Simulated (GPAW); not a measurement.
The system is Sr.

```xyz
1
Lattice="0.0000 3.0423 3.0423 3.0423 0.0000 3.0423 3.0423 3.0423 0.0000" Properties=species:S:1:pos:R:3 pbc="T T T"
Sr    0.0000    0.0000    0.0000
```

| Property | Result |
| --- | --- |
| Program | GPAW 26.7.0 |
| Task | relaxation of cell and atoms |
| Functional | PBEsol |
| Potentials or basis | PAW data sets generated in the run's folder for this functional |
| Cutoff | 600 eV |
| Basis | pw |
| k mesh | 8 × 8 × 8 |
| Occupations | fermi-dirac, width 0.05 eV |
| Spin | no spin polarisation |

At the start: pressure -0.9 GPa; volume 56.32 Å³/atom.

Problem. How do energy, volume and symmetry change on relaxing?

Solution. Over 3 steps the energy falls by 12.4 meV/atom and the volume is 51.89 Å³/atom (-7.9 %); space group Fm-3m (No. 225, to 0.05 Å).

Step by step:
```
step  energy change (eV)  largest force (eV/Å)  pressure (GPa)  volume (Å³)
   1              0.0000                0.0000           -0.85        56.32
   2             -0.0036                0.0000           -0.73        55.60
   3             -0.0124                0.0000            0.05        51.89
```

Final structure:
```yaml
crystal:
  lattice:
    - [0.00000, 2.96033, 2.96033]
    - [2.96033, 0.00000, 2.96033]
    - [2.96033, 2.96033, 0.00000]
  atoms:
    - { symbol: Sr, position: [0.00000, 0.00000, 0.00000] }
```

Caveat: the real-space grid changes only in steps as the cell moves.

Time and hardware: the PBEsol cell relaxation behind this needed 31 s on one thread of Intel Xeon Platinum 8259CL (Skylake/Cascade Lake). The host was shared with other jobs.
